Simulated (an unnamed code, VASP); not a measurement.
**Two plane-wave programs on AlAs**

```
CELL_PARAMETERS angstrom
4.04170 0.00000 0.00000
-2.02085 3.50022 0.00000
0.00000 0.00000 6.64093
ATOMIC_POSITIONS crystal
Al 0.33333 0.66667 0.00069
Al 0.66667 0.33333 0.50069
As 0.33333 0.66667 0.37531
As 0.66667 0.33333 0.87531
```

Measurements of this composition are mostly on another form, of space group No. 216.

Alike in both runs: task single point; functional PBE; k mesh 9 × 9 × 4; occupations gaussian, width 0.02 eV; no spin polarisation.

|  | VASP | unnamed code |
| --- | --- | --- |
| version | VASP 6.6.1 | unnamed code |
| potentials or method | VASP PAW PBE potentials, release 64 (Al, As) | scalar-relativistic, plane waves, PAW |
| plane-wave cutoff (eV) | 520 | 420 |
| valence electrons in the cell | 16 | 36 |

```tsv
	VASP	unnamed code	unnamed code less VASP
gap on the k mesh at the Fermi level (eV)	1.69	1.69	+0.007
least direct gap on the mesh (eV)	1.69	1.69	+0.007
pressure (GPa)	0.2	0.0	-0.15
```

The two sets of potentials don't hold the same shells in valence.

Caveats: an odd mesh through Γ misses points on the zone boundary, where band edges often lie. PBE gaps usually lie below the measured ones, often by a third to a half.

Time and hardware:

- unnamed code: 60 s of wall time on 1 thread of an Arm Neoverse V2, started by `dft run input.yaml --threads 1 --pin off --max-ram 2560MiB --backend cpu --events-out ev --progress --plain --runs-dir out`.

Each run was timed once on a host shared with other jobs, which can slow it. A run may also have computed things that aren't shown. The unnamed code was a development build.
